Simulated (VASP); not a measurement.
# Al2O3 (Corundum) (R-3c) in VASP: notebook

The runs below take Al2O3 (Corundum) through single point, with LDA.

Everything below comes from runs of VASP 6.6.1. Logs are shortened: lines on timing, memory, paths and dates and some standing lists are left out, and cuts for length are marked.

## Step 1: Starting point

The structure is trigonal, space group R-3c (No. 167). The conventional cell has a = 4.760 Å, b = 4.760 Å, c = 12.996 Å, α = 90.00°, β = 90.00°, γ = 120.00°. Al (site symmetry 3) has 6 O at 1.85 to 1.97 Å as nearest neighbours. Around O (site symmetry 2) lie 4 Al at 1.85 to 1.97 Å.

## Step 2: Single point, LDA

The input, INCAR:

```
SYSTEM = Al2O3
PREC = Accurate
ENCUT = 340
EDIFF = 1E-7
ISMEAR = 0
SIGMA = 0.05
LREAL = .FALSE.
LASPH = .TRUE.
NELM = 100
ALGO = Normal
ISIF = 2
LWAVE = .FALSE.
LCHARG = .FALSE.
NBANDS = 35
ADDGRID = .FALSE.
```

The input, KPOINTS:

```
regular mesh
0
G
  6 6 6
  0 0 0
```

The input, POSCAR:

```
Al2O3
1.0
    2.3802500000      1.3742379782      4.3318666667
   -2.3802500000      1.3742379782      4.3318666667
    0.0000000000     -2.7484759565      4.3318666667
Al O
4 6
Direct
    0.8521600000      0.8521600000      0.8521600000
    0.6478400000      0.6478400000      0.6478400000
    0.1478400000      0.1478400000      0.1478400000
    0.3521600000      0.3521600000      0.3521600000
    0.0566800000      0.7500000000      0.4433200000
    0.7500000000      0.4433200000      0.0566800000
    0.4433200000      0.0566800000      0.7500000000
    0.9433200000      0.2500000000      0.5566800000
    0.2500000000      0.5566800000      0.9433200000
    0.5566800000      0.9433200000      0.2500000000
```

Potentials or basis: VASP PAW LDA potentials, release 64 (Al, O).

Launch:

```sh
> cat potpaw_LDA.64/Al/POTCAR potpaw_LDA.64/O/POTCAR > POTCAR
> mpirun -np 1 vasp_std > vasp.out
```

OUTCAR:

```text
SYSTEM = Al2O3
   PREC = Accurate
   ENCUT = 340
   EDIFF = 1E-7
   ISMEAR = 0
   LREAL = .FALSE.
   LASPH = .TRUE.
   NELM = 100
   ISIF = 2

 Found     32 irreducible k-points:

 Following reciprocal coordinates:
            Coordinates               Weight
  0.000000  0.000000  0.000000      1.000000
  0.166667  0.000000  0.000000      6.000000
  0.333333 -0.000000 -0.000000      6.000000
  0.500000 -0.000000 -0.000000      3.000000
  0.166667  0.166667  0.000000      6.000000
  0.333333  0.166667 -0.000000     12.000000
   k-points           NKPTS =     32   k-points in BZ     NKDIM =     32   number of bands    NBANDS=     35
   number of dos      NEDOS =    301   number of ions     NIONS =     10
   total plane-waves  NPLWV =  32768
   dimension x,y,z NGX =    32 NGY =   32 NGZ =   32
   dimension x,y,z NGXF=    64 NGYF=   64 NGZF=   64
   ions per type =               4   6
   NGX,Y,Z   is equivalent  to a cutoff of  10.37, 10.37, 10.37 a.u.
   NGXF,Y,Z  is equivalent  to a cutoff of  20.74, 20.74, 20.74 a.u.
 SYSTEM =  Al2O3
   PREC   = accura    normal or accurate (medium, high low for compatibility)
   ISTART =      0    job   : 0-new  1-cont  2-samecut
   ICHARG =      2    charge: 1-file 2-atom 10-const
   ISPIN  =      1    spin polarized calculation?
   LNONCOLLINEAR =      F non collinear calculations
   LSORBIT =      F    spin-orbit coupling
   LASPH  =      T    aspherical Exc in radial PAW
   ENCUT  =  340.0 eV  24.99 Ry    5.00 a.u.   7.71  7.71  7.71*2*pi/ulx,y,z
   NELM   =    100;   NELMIN=  2; NELMDL= -5     # of ELM steps
   EDIFF  = 0.1E-06   stopping-criterion for ELM
   LREAL  =      F    real-space projection
   EDIFFG = 0.1E-05   stopping-criterion for IOM
   NSW    =      0    number of steps for IOM
   IBRION =     -1    ionic relax: 0-MD 1-quasi-New 2-CG
   NFREE  =      0    steps in history (QN), initial steepest desc. (CG)
   ISIF   =      2    stress and relaxation
   ISYM   =      2    0-nonsym 1-usesym 2-fastsym
   POTIM  = 0.5000    time-step for ionic-motion
   TEBEG  =    0.0;   TEEND  =   0.0 temperature during run
   PSTRESS=    0.0 pullay stress
   NELECT =      48.0000    total number of electrons
   NUPDOWN=      -1.0000    fix difference up-down
   EMIN   =  10.00;   EMAX   =-10.00  energy-range for DOS
   EFERMI =   0.00;   METHOD = LEGACY
   ISMEAR =     0;   SIGMA  =   0.05  broadening in eV -4-tet -1-fermi 0-gaus
   EFERMI_NEDOS =   21; number of points for ismear=-14 and -15
   IALGO  =     38    algorithm
   IMIX   =      4    mixing-type and parameters
     AMIX     =   0.40;   BMIX     =  1.00
     AMIX_MAG =   1.60;   BMIX_MAG =  1.00
  volume/ion in A,a.u.               =       8.50        57.37
  Fermi-wavevector in a.u.,A,eV,Ry     =   1.353064  2.556920 24.909299  1.830782
  Thomas-Fermi vector in A             =   2.480350
   LORBIT       =      0    0 simple, 1 ext, 2 COOP (PROOUT), +10 PAW based schemes
   GGA     = CA    functional components
   LHFCALC =     F    Hartree Fock is set to
   AEXX    =    0.0000 exact exchange contribution
   IVDW    =     0    specifies the selected vdW correction
   LEPSILON=     F    determine dielectric tensor
   LRPA    =     F    only Hartree local field effects (RPA)
 non-spin polarized calculation
 Gauss-broadening in eV      SIGMA  =   0.05
  energy-cutoff  :      340.00
  volume of cell :       85.02
 maximum number of plane-waves:      1240
   NGX = 15   NGY = 15   NGZ = 15

 number of electron      47.9999981 magnetization

 Free energy of the ion-electron system (eV)
  ---------------------------------------------------
  ext. energy  EPLUGINS =         0.00000000
  ---------------------------------------------------
  free energy    TOTEN  =       -83.45929979 eV

  energy without entropy =      -83.45929979  energy(sigma->0) =      -83.45929979

 E-fermi :   6.0985     XC(G=0): -12.1642

 val. band max:        5.8082417991   @ k =   0.0000   0.0000   0.0000
 cond. band min:      11.9530288752   @ k =   0.0000   0.0000   0.0000
 fundamental gap:      6.1447870761
 Fermi energy:         6.0985148855

 k-point     1 :       0.0000    0.0000    0.0000
  band No.  band energies     occupation
      1     -13.2351      2.00000
      2     -10.8293      2.00000
      3     -10.5323      2.00000
      4     -10.5323      2.00000
      5     -10.2082      2.00000
      6     -10.2082      2.00000
[... 27 lines left out ...]
     34      19.2377      0.00000
     35      20.2587      0.00000

 k-point     2 :       0.1667    0.0000    0.0000
  band No.  band energies     occupation
      1     -13.0899      2.00000
      2     -10.9034      2.00000
      3     -10.6228      2.00000
      4     -10.5644      2.00000
      5     -10.2793      2.00000
      6     -10.2203      2.00000
[... 27 lines left out ...]
     34      18.6063      0.00000
     35      19.9807      0.00000

 k-point     3 :       0.3333   -0.0000   -0.0000
  band No.  band energies     occupation
      1     -12.6726      2.00000
      2     -11.3828      2.00000
      3     -10.5942      2.00000
      4     -10.5698      2.00000
      5     -10.4290      2.00000
      6     -10.2876      2.00000
[... 27 lines left out ...]
     34      19.1202      0.00000
     35      19.2047      0.00000

 k-point     4 :       0.5000   -0.0000   -0.0000
  band No.  band energies     occupation
      1     -12.0537      2.00000
      2     -12.0537      2.00000
      3     -10.5518      2.00000
      4     -10.5518      2.00000
      5     -10.4218      2.00000
      6     -10.4218      2.00000
[... 27 lines left out ...]
     34      18.4117      0.00000
     35      18.7823      0.00000

 k-point     5 :       0.1667    0.1667    0.0000
  band No.  band energies     occupation
      1     -13.0505      2.00000
      2     -10.9132      2.00000
      3     -10.6548      2.00000
      4     -10.5635      2.00000
      5     -10.3470      2.00000
      6     -10.1936      2.00000
[... 27 lines left out ...]
     34      18.8793      0.00000
     35      19.7686      0.00000

 k-point     6 :       0.3333    0.1667   -0.0000
  band No.  band energies     occupation
      1     -12.7330      2.00000
      2     -11.1573      2.00000
      3     -10.7348      2.00000
      4     -10.5797      2.00000
      5     -10.5455      2.00000
      6     -10.1859      2.00000
[... 27 lines left out ...]
     34      18.9680      0.00000
     35      19.3812      0.00000

 [... further k-points ...]
[... 5 lines left out ...]
  --------------------------------------------------------------------------------------
  -------------------------------------------------------------------------------------
  Total      -15.7132122    -15.7132122    -16.1438002      0.0000000      0.0000000      0.0000000
  in kB     -296.1179314   -296.1179314   -304.2324299      0.0000000      0.0000000      0.0000000
  external PRESSURE =    -298.8227643 kB  Pullay stress =       0.0000000 kB

 VOLUME and BASIS-vectors are now :
 -----------------------------------------------------------------------------
  energy-cutoff  :      340.00
  volume of cell :       85.02
      direct lattice vectors                 reciprocal lattice vectors
     2.380250000  1.374237978  4.331866667     0.210061968  0.121279334  0.076949121
    -2.380250000  1.374237978  4.331866667    -0.210061968  0.121279334  0.076949121
     0.000000000 -2.748475957  4.331866667     0.000000000 -0.242558668  0.076949121

 POSITION                                       TOTAL-FORCE (eV/Angst)
 -----------------------------------------------------------------------------------
      0.00000     -0.00000     11.07433        -0.000000      0.000000     -0.018407
      0.00000     -0.00000      8.41907        -0.000000     -0.000000      0.018407
      0.00000     -0.00000      1.92127        -0.000000     -0.000000      0.018407
      0.00000     -0.00000      4.57653        -0.000000      0.000000     -0.018407
     -1.65027     -0.10988      5.41483        -0.101440     -0.175699      0.000000
      0.72998      1.48412      5.41483        -0.101440      0.175699      0.000000
      0.92030     -1.37424      5.41483         0.202880      0.000000     -0.000000
      1.65027      0.10988      7.58077         0.101440      0.175699      0.000000
     -0.72998     -1.48412      7.58077         0.101440     -0.175699      0.000000
     -0.92030      1.37424      7.58077        -0.202880     -0.000000      0.000000
 -----------------------------------------------------------------------------------
    total drift:                                0.000000      0.000000     -0.000000

  FREE ENERGIE OF THE ION-ELECTRON SYSTEM (eV)
  ---------------------------------------------------
  free  energy   TOTEN  =       -83.4592997892 eV

  energy  without entropy=      -83.4592997892  energy(sigma->0) =      -83.45929979
```

Run time: 79 s. Hardware: 1 thread of AMD EPYC 7R43 (Zen 3), shared host; peak memory 0.13 GiB.

The run converged, but a check on its numbers failed (symmetry, net force, bounds or a known fault of this set-up), so they aren't taken as properties of the crystal.

Caveat: the cutoff lies under the usual one of these potentials, so the numbers hold a large basis-set error; the pressure on the cell as given is tens of GPa.

## Step 3: Single point, LDA

Changes to INCAR since step 2:

```diff
@@ -2,3 +2,3 @@
 PREC = Accurate
-ENCUT = 340
+ENCUT = 460
 EDIFF = 1E-7
```

KPOINTS is that of step 2.

POSCAR is that of step 2.

Potentials or basis: VASP PAW LDA potentials, release 64 (Al, O).

Launch:

```sh
> cat potpaw_LDA.64/Al/POTCAR potpaw_LDA.64/O/POTCAR > POTCAR
> mpirun -np 1 vasp_std > vasp.out
```

Wall time 2.2 min (1 thread of AMD EPYC 7R43 (Zen 3), shared host); peak memory 0.16 GiB.

These settings aren't checked as converged: the numbers below hold their error.

Results:

```yaml
Free_energy: -83.1107 eV
Pressure: -5.3 GPa
Largest_force: 0.122 eV/Å
Band_gap_on_the_k_mesh: 6.17 eV, direct
```

Caveat: the cutoff is under 1.25 times the usual one of these potentials, so pressure, stress and relaxed cells hold a basis-set (Pulay) error.

## Step 4: Single point, LDA

Changes to INCAR since step 3:

```diff
@@ -1,4 +1,4 @@
 SYSTEM = Al2O3
-PREC = Accurate
-ENCUT = 460
+PREC = Low
+ENCUT = 520
 EDIFF = 1E-7
```

KPOINTS is that of step 3.

POSCAR is that of step 3.

Launch:

```sh
> cat potpaw_LDA.64/Al/POTCAR potpaw_LDA.64/O/POTCAR > POTCAR
> mpirun -np 1 vasp_std > vasp.out
```

Run time: 93 s. Hardware: 1 thread of AMD EPYC 7R43 (Zen 3), shared host; peak memory 0.13 GiB.

The run converged, but some of its settings lie outside the range that counts as converged, so its numbers aren't taken as properties of the crystal.

What came out:

```
Free energy            : -83.0919 eV
Pressure               : -4.5 GPa
Largest force          : 0.124 eV/Å
Band gap on the k mesh : 6.17 eV, direct
```

(Continued in part 2 of 2.)
